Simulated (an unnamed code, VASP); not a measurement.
# Al18Ga17N36 (V_Ga hop (3.1 A)) in two plane-wave programs, part 2 of 3

Aim: how closely do two programs agree when they are given the same cell, functional and k mesh? The unnamed-code run is a path of several images between two structures; VASP solves one of them, and the two are compared there.

VASP 6.6.1 and the unnamed code.

So far: The starting structure; the unnamed code: path of images, PBEsol.

## Step 3: VASP: single point, PBEsol, pair 1

Level of this step: PBEsol; plane waves and PAW (Al, Ga_d, N) (VASP).

The same cell, functional and mesh now go to VASP, with its own data sets.

Lines of VASP's logs that name or quote its potential files are left out.

The input, INCAR:

```
SYSTEM = Al18Ga17N36
PREC = Accurate
ENCUT = 520
EDIFF = 1E-06
NELM = 120
ISMEAR = 0
SIGMA = 0.01
LREAL = Auto
ALGO = Normal
GGA = PS
NELECT = 458
NBANDS = 278
LORBIT = 11
LWAVE = .FALSE.
LCHARG = .FALSE.
ISIF = 2
ISYM = 0
LASPH = .TRUE.
GGA_COMPAT = .FALSE.
EFERMI = MIDGAP
```

The input, POSCAR:

```
Al18Ga17N36
1.0
    9.4400564763      0.0000000000      0.0000000000
   -4.7200282382      8.1753287217      0.0000000000
    0.0000000000      0.0000000000     10.1926360246
Al Ga N
18 17 36
Direct
    0.0038085723      0.0054796573      0.5012085184
    0.0029770393      0.0033136282      0.9977313009
    0.9986031745      0.3372352469      0.5071557532
    0.9990209370      0.3355529904      0.9931750703
    0.9981946554      0.6684615611      0.4995985325
    0.9967157110      0.6647250753      0.9973430794
    0.3329080814      0.9991667613      0.5015589674
    0.3322938146      0.9974316629      0.9976231836
    0.3422764268      0.3388947520      0.5067937271
    0.3377229746      0.3358113286      0.9944149851
    0.3342305175      0.6652616898      0.5011581879
    0.3330721893      0.6639314681      0.9986374453
    0.6669523985      0.9976545286      0.5019765238
    0.6660141473      0.9964239970      0.9960533247
    0.6606777197      0.3317899613      0.4972059228
    0.6623274443      0.3289909301      0.9999633044
    0.6669588574      0.6620164380      0.5033291670
    0.6673334500      0.6625512177      0.9930698963
    0.2250337147      0.1138766442      0.2490669728
    0.2331214921      0.1234242725      0.7513130050
    0.2213358920      0.4429827990      0.2501210672
    0.2194906035      0.4396206101      0.7524052641
    0.2214740685      0.7763982607      0.2475518594
    0.2153374615      0.7701559429      0.7485990848
    0.5544059115      0.1067029877      0.2483329135
    0.5528256360      0.1073072447      0.7495454543
    0.5561316264      0.4452918193      0.2536224186
    0.5568758188      0.7764432742      0.2475917902
    0.5565834486      0.7655871969      0.7501708078
    0.8900310959      0.1140384725      0.2494489153
    0.8891329320      0.1194385001      0.7524970951
    0.8886719903      0.4442699644      0.2485425746
    0.8444808169      0.4550902021      0.7437165402
    0.8901859597      0.7808308653      0.2476027785
    0.8883800805      0.7896563208      0.7496286517
    0.2250635486      0.1106880262      0.0579455598
    0.0022215322      0.0033602319      0.3140263218
    0.2251367862      0.1123569499      0.5566969120
    0.0061439654      0.0105601870      0.8130485558
    0.2209361326      0.4433184430      0.0586736344
    0.9995899727      0.3350900121      0.3182714454
    0.2218412928      0.4447594860      0.5571620517
    0.9934129086      0.3424499608      0.8094881422
    0.2202184539      0.7743842744      0.0553550621
    0.9999333648      0.6676400651      0.3133608413
    0.2208108889      0.7752115194      0.5555805178
    0.9936188839      0.6694300849      0.8119143056
    0.5525773236      0.1034398773      0.0583556598
    0.3321222753      0.9978406984      0.3146460829
    0.5549640603      0.1075165330      0.5550098116
    0.3275536896      0.9924732079      0.8123440276
    0.5568617211      0.4440641011      0.0618813424
    0.3318575612      0.3333478191      0.3158774621
    0.5602803810      0.4451423452      0.5409290577
    0.3251320135      0.3333335078      0.8173924763
    0.5551049471      0.7746553338      0.0565388579
    0.3339388020      0.6671659557      0.3140249482
    0.5558417151      0.7758384055      0.5558423735
    0.3317216360      0.6658610541      0.8135069260
    0.8891541534      0.1122097999      0.0568063059
    0.6676061574      0.9983764567      0.3147631282
    0.8894030915      0.1130328861      0.5575237835
    0.6634610744      0.9930214427      0.8110611406
    0.8884584733      0.4444579691      0.0581198032
    0.6664527123      0.3284165189      0.3097499010
    0.8830494572      0.4470697295      0.5549232786
    0.6538871881      0.3130017259      0.8237219479
    0.8919058826      0.7801084479      0.0569858473
    0.6705069435      0.6706003130      0.3135231153
    0.8931647747      0.7840658423      0.5551026237
    0.6773113655      0.6757138689      0.8154817831
```

The input, KPOINTS:

```
Points of the shifted mesh
1
Reciprocal
 0.2500000000  0.2500000000  0.2500000000 1
```

The projector-augmented-wave data sets are Al, Ga_d and N (PBE family, release 64).

Started as:

```bash
$ export OMP_NUM_THREADS=3
$ mpirun -np 1 vasp_std
```

Numbers of over 12 decimals in the logs are rounded to 6 here.

Output:

```text
[banner, memory and clock lines left out]
running    1 mpi-ranks, on    1 nodes
[...]
Offloading initialized ...    1 GPUs detected
[...]
|                                                                             |
|               ----> ADVICE to this user running VASP <----                  |
|                                                                             |
|     You enforced a specific xc type in the INCAR file but a different       |
|     [... a line on the potential file left out ...]
|     I HOPE YOU KNOW WHAT YOU ARE DOING!                                     |
|                                                                             |

 LDA part: xc-table for (Slater+PW92), standard interpolation
 POSCAR, INCAR and KPOINTS ok, starting setup
[...]
entering main loop
       N       E                     dE             d eps       ncg     rms          rms(c)
DAV:   1     0.771144617475E+04    0.77114E+04   -0.16383E+05   556   0.246E+03
DAV:   2     0.167895363582E+04   -0.60325E+04   -0.57022E+04   556   0.743E+02
DAV:   3    -0.292224276754E+03   -0.19712E+04   -0.18379E+04   740   0.288E+02
DAV:   4    -0.549271875958E+03   -0.25705E+03   -0.25352E+03   736   0.110E+02
DAV:   5    -0.565740028806E+03   -0.16468E+02   -0.16351E+02   856   0.310E+01BRMIX: very serious problems
 the old and the new charge density differ
 old charge density:   455.00000 new  458.00000
    0.470E+01
DAV:   6    -0.487198485898E+03    0.78542E+02   -0.27575E+02  1072   0.658E+01    0.149E+01
DAV:   7    -0.489526852492E+03   -0.23284E+01   -0.43912E+01   648   0.153E+01    0.114E+01
DAV:   8    -0.489039825495E+03    0.48703E+00   -0.62900E+00   824   0.171E+01    0.314E+00
DAV:   9    -0.488846431572E+03    0.19339E+00   -0.10927E+00   840   0.919E+00    0.134E+00
[...]
DAV:  17    -0.488868249079E+03   -0.21888E-04   -0.38308E-04  1032   0.778E-02    0.970E-03
DAV:  18    -0.488868251854E+03   -0.27757E-05   -0.45333E-05   648   0.397E-02    0.595E-03
DAV:  19    -0.488868251891E+03   -0.36342E-07   -0.80596E-06   536   0.239E-02
   1 F= -.48886825E+03 E0= -.48886825E+03  d E =0.000000E+00
```

Parts of OUTCAR (step 3):

```text
 POSITION                                       TOTAL-FORCE (eV/Angst)
 -----------------------------------------------------------------------------------
      0.01009      0.04480      5.10864        -0.014069     -0.050190      0.012350
      0.01246      0.02709     10.16951        -0.006999     -0.027041     -0.033649
      7.83511      2.75701      5.16925         0.048881     -0.041057     -0.125612
      7.84699      2.74326     10.12307        -0.031898      0.008611      0.021560
      6.26786      5.46489      5.09223        -0.012069      0.004733      0.005367
      6.27153      5.43435     10.16555         0.007588      0.047601      0.058211
     -1.57342      8.16852      5.11221        -0.008206      0.023239     -0.005858
     -1.57103      8.15433     10.16841        -0.008543      0.022067      0.020906
      1.63152      2.77058      5.16556        -0.066655     -0.033624     -0.081595
      1.60308      2.74537     10.13571        -0.021196      0.002300      0.041898
      0.01510      5.43873      5.10812        -0.004141      0.009247     -0.002505
      0.01045      5.42786     10.17875        -0.008243      0.021303      0.002989
      1.58711      8.15615      5.11646        -0.021457      0.012024     -0.002982
      1.58406      8.14609     10.15241        -0.025149      0.006661     -0.006658
[...]
-----------------------------------------------------------------------------------
    total drift:                                0.008494     -0.001078     -0.016422

  FREE ENERGIE OF THE ION-ELECTRON SYSTEM (eV)
  ---------------------------------------------------
  free  energy   TOTEN  =      -488.8682518907 eV

  energy  without entropy=     -488.8682518907  energy(sigma->0) =     -488.86825189

[... 1 further part left out ...]
```

The run ends at a pressure of 5.97 GPa, with forces up to 1.8 eV/Å.

## Step 4: Comparison

Known differences besides the potentials themselves: fixed occupations in the unnamed code, narrow Gaussian smearing in VASP; the cutoff is 420 eV in the unnamed code and 520 eV in VASP (PREC = Accurate, projectors in real space); the unnamed code makes its cores anew for this functional, VASP keeps those of its PBE data sets. Total energies have different zeros and are not compared.

Forces on 7 of the 71 atoms, those with the largest forces and the largest differences (eV/Å; atoms numbered as in POSCAR):

```csv
atom,"unnamed code x, y, z","VASP x, y, z"
Ga33,"1.709, -0.570, 0.348","1.679, -0.589, 0.368"
Ga35,"-0.054, -0.246, 0.003","-0.074, -0.260, 0.017"
N43,"-0.244, 0.093, -0.107","-0.228, 0.084, -0.119"
N54,"-0.144, -0.025, -0.153","-0.146, -0.023, -0.146"
N55,"-0.172, -0.061, 0.038","-0.199, -0.078, 0.003"
N67,"0.014, 0.176, -0.082","0.046, 0.171, -0.131"
N71,"-0.177, 0.125, 0.104","-0.180, 0.156, 0.072"
```

The forces differ by 9.6 meV/Å r.m.s., which is 7.1 % of the r.m.s. force of 0.135 eV/Å (both taken over all components). The cell carries a charge of -3 e against a uniform background, so its pressure also hangs on how the neutralising background is counted, and in a defect's cell a gap may be the spacing between its levels.

## Step 5: unnamed code: path of images, PBEsol

With cell and atoms fixed, the geometry can't cause a difference; cores, projectors, grids and the points listed under the comparison can.

The unnamed-code run is a path of several images between two structures; VASP solves one of them, and the two are compared there.

This is the run of step 2 again, met here at its other cell.

## Step 6: VASP: single point, PBEsol, pair 2

The same cell, functional and mesh now go to VASP, with its own data sets.

INCAR is that of step 3.

The input, POSCAR:

```
Al18Ga17N36
1.0
    9.4400564763      0.0000000000      0.0000000000
   -4.7200282382      8.1753287217      0.0000000000
    0.0000000000      0.0000000000     10.1926360246
Al Ga N
18 17 36
Direct
    0.0043172781      0.0072693101      0.5008576768
    0.0030534365      0.0044153576      0.9987793124
    0.9971469109      0.3387387950      0.5107889644
    0.9990091429      0.3352361836      0.9925696332
    0.9978075974      0.6684056612      0.4993103833
    0.9948079059      0.6628586060      0.9955559068
    0.3319121200      0.9983271621      0.5017441992
    0.3314323667      0.9967593964      0.9969853702
    0.3436957876      0.3398417476      0.5092251884
    0.3377359532      0.3357836845      0.9936298103
    0.3335359265      0.6649375438      0.5011947829
    0.3321908553      0.6630406170      0.9985174567
    0.6668323050      0.9972920967      0.5020341144
    0.6660289627      0.9961849852      0.9962911435
    0.6606117820      0.3296441148      0.4939426845
    0.6626257660      0.3277522032      0.0015358123
    0.6679636451      0.6633111872      0.5025740140
    0.6677467851      0.6620948447      0.9925047824
    0.2253685782      0.1146406502      0.2495914692
    0.2346576623      0.1244798876      0.7521410537
    0.2210744679      0.4427260509      0.2511960590
    0.2185768764      0.4375772671      0.7537914610
    0.2205458661      0.7760530758      0.2469831155
    0.2109359496      0.7656126393      0.7484617308
    0.5532670742      0.1054818747      0.2480817518
    0.5515665771      0.1035268463      0.7490969933
    0.5558572463      0.4454212331      0.2519107907
    0.5564153754      0.7761031044      0.2471175262
    0.5561315694      0.7631546342      0.7498292867
    0.8896538025      0.1146944706      0.2501219502
    0.8897731336      0.1225332992      0.7532140833
    0.8887795491      0.4445164377      0.2488380821
    0.7990784266      0.4761980995      0.7332235726
    0.8901289522      0.7812054068      0.2472314320
    0.8940743695      0.7988921574      0.7496096183
    0.2253096782      0.1111110062      0.0583222042
    0.0021959526      0.0038196629      0.3139026050
    0.2255433882      0.1128303254      0.5571225134
    0.0079938117      0.0138639074      0.8144054178
    0.2214116536      0.4430163145      0.0599104097
    0.9991800235      0.3356016735      0.3200708818
    0.2221989176      0.4449571539      0.5574914072
    0.9988225618      0.3388293113      0.8127372527
    0.2188788088      0.7734981938      0.0545685138
    0.9994708345      0.6680791912      0.3131874809
    0.2199595765      0.7745355833      0.5554552312
    0.9879031590      0.6675256966      0.8101216388
    0.5516648264      0.1020672108      0.0583677273
    0.3313642416      0.9974123365      0.3146990624
    0.5542282336      0.1067412736      0.5547062591
    0.3255075303      0.9895399925      0.8117322133
    0.5571953893      0.4441524156      0.0611502263
    0.3334843102      0.3343134072      0.3178145469
    0.5646171992      0.4461446291      0.5455009859
    0.3310390483      0.3355944566      0.8161887641
    0.5552255705      0.7737961635      0.0555011479
    0.3337734231      0.6675752359      0.3138903413
    0.5555758107      0.7750680389      0.5557751681
    0.3318047105      0.6652106827      0.8134771005
    0.8881580498      0.1116906770      0.0581916198
    0.6668342163      0.9977887128      0.3148866488
    0.8887862780      0.1131471322      0.5576691826
    0.6633870085      0.9903470548      0.8112286145
    0.8879068374      0.4439258804      0.0588264899
    0.6650689109      0.3277639458      0.3082531342
    0.8790852085      0.4484680830      0.5555066409
    0.6494940717      0.3065928093      0.8263433502
    0.8914013343      0.7801298538      0.0565570083
    0.6699925977      0.6699860258      0.3135655970
    0.8937310279      0.7856186850      0.5549642886
    0.6797831907      0.6710491023      0.8123633553
```

KPOINTS is that of step 3.

Output:

```text
[banner, memory and clock lines left out]
running    1 mpi-ranks, on    1 nodes
[...]
Offloading initialized ...    1 GPUs detected
[...]
[... a notice as in an earlier step ...]

 LDA part: xc-table for (Slater+PW92), standard interpolation
 POSCAR, INCAR and KPOINTS ok, starting setup
[...]
entering main loop
       N       E                     dE             d eps       ncg     rms          rms(c)
DAV:   1     0.771440786797E+04    0.77144E+04   -0.16359E+05   556   0.246E+03
DAV:   2     0.168891751346E+04   -0.60255E+04   -0.56934E+04   556   0.741E+02
DAV:   3    -0.289187564103E+03   -0.19781E+04   -0.18448E+04   746   0.288E+02
DAV:   4    -0.548110548999E+03   -0.25892E+03   -0.25516E+03   736   0.109E+02
DAV:   5    -0.564424238847E+03   -0.16314E+02   -0.16178E+02   848   0.308E+01BRMIX: very serious problems
 the old and the new charge density differ
 old charge density:   455.00000 new  458.00000
    0.469E+01
DAV:   6    -0.486210264629E+03    0.78214E+02   -0.27705E+02  1072   0.669E+01    0.150E+01
DAV:   7    -0.488430641652E+03   -0.22204E+01   -0.42285E+01   648   0.156E+01    0.114E+01
DAV:   8    -0.487983239870E+03    0.44740E+00   -0.67138E+00   856   0.183E+01    0.313E+00
DAV:   9    -0.487747265130E+03    0.23597E+00   -0.11577E+00   904   0.953E+00    0.126E+00
[...]
DAV:  18    -0.487772638609E+03    0.40129E-05   -0.41829E-05   928   0.443E-02    0.671E-03
DAV:  19    -0.487772639864E+03   -0.12549E-05   -0.17673E-05   768   0.181E-02    0.616E-03
DAV:  20    -0.487772640504E+03   -0.64033E-06   -0.46842E-06   472   0.874E-03
   1 F= -.48777264E+03 E0= -.48777264E+03  d E =0.000000E+00
```

From OUTCAR (step 6):

```text
 POSITION                                       TOTAL-FORCE (eV/Angst)
 -----------------------------------------------------------------------------------
      0.00644      0.05943      5.10506        -0.008405     -0.025655      0.008463
      0.00798      0.03610     10.18019        -0.003730     -0.011389     -0.017307
      7.81427      2.76930      5.20629         0.029932     -0.026738     -0.021559
      7.84838      2.74067     10.11690        -0.012945      0.002449     -0.006863
      6.26447      5.46444      5.08929        -0.006757      0.053338     -0.036766
      6.26233      5.41909     10.14734         0.003789      0.021140      0.053092
     -1.57886      8.16165      5.11410        -0.011095      0.013625     -0.002802
     -1.57599      8.14884     10.16191        -0.009424      0.011448      0.007260
      1.64045      2.77832      5.19035        -0.049270     -0.019897     -0.056172
      1.60334      2.74514     10.12771        -0.004722      0.003092      0.027816
      0.01007      5.43608      5.10850         0.007916      0.003555      0.000065
      0.00633      5.42057     10.17753        -0.001831      0.006418     -0.000136
      1.58769      8.15319      5.11705        -0.007345     -0.003012     -0.000582
      1.58533      8.14414     10.15483        -0.008891      0.000844     -0.004356
[...]
-----------------------------------------------------------------------------------
    total drift:                                0.006954     -0.004606     -0.003307

  FREE ENERGIE OF THE ION-ELECTRON SYSTEM (eV)
  ---------------------------------------------------
  free  energy   TOTEN  =      -487.7726405044 eV

  energy  without entropy=     -487.7726405044  energy(sigma->0) =     -487.77264050

[... 1 part as in an earlier step ...]
```

The run ends at a pressure of 5.80 GPa, with forces up to 1.2 eV/Å.

## Step 7: Comparison

Forces on 9 of the 71 atoms, those with the largest forces and the largest differences (eV/Å; atoms numbered as in POSCAR):

```csv
atom,"unnamed code x, y, z","VASP x, y, z"
Ga26,"-0.019, 0.015, -0.005","-0.020, 0.055, 0.016"
Ga33,"1.225, -0.229, 0.052","1.211, -0.279, 0.094"
Ga35,"-0.103, -0.109, 0.009","-0.114, -0.105, 0.024"
N43,"-0.091, 0.026, -0.047","-0.075, 0.014, -0.073"
N47,"0.078, 0.051, 0.040","0.086, 0.059, 0.026"
N54,"-0.119, -0.038, -0.154","-0.125, -0.037, -0.150"
N55,"-0.069, -0.030, 0.024","-0.092, -0.047, -0.010"
N67,"-0.043, 0.045, 0.005","-0.020, 0.052, -0.057"
N71,"-0.118, 0.099, 0.081","-0.123, 0.124, 0.059"
```

The forces differ by 10 meV/Å r.m.s., which is 11.4 % of the r.m.s. force of 0.091 eV/Å (both taken over all components). The cell carries a charge of -3 e against a uniform background, so its pressure also hangs on how the neutralising background is counted, and in a defect's cell a gap may be the spacing between its levels.

## Step 8: unnamed code: path of images, PBEsol

A single point takes one fixed geometry, so differences don't come from the geometry; what else differs is listed under the comparison.

The unnamed-code run is a path of several images between two structures; VASP solves one of them, and the two are compared there.

This is the run of step 2 again, met here at its other cell.

(Continued in part 3 of 3.)

[Lines on the potential files, build, host, timing and source positions are cut from VASP's logs without a mark.]

[Logs are printed without paths, hosts, clocks, repeated set-up lines and the standing remarks that a program may print on its own settings, such as how far it seeks lower states.]

[Hosts, paths, dates, database ids (printed as entryN), source tags and the programs' standing remarks are cut or masked in the printed files.]

[VASP runs that did not converge can be left out without a line of their own.]
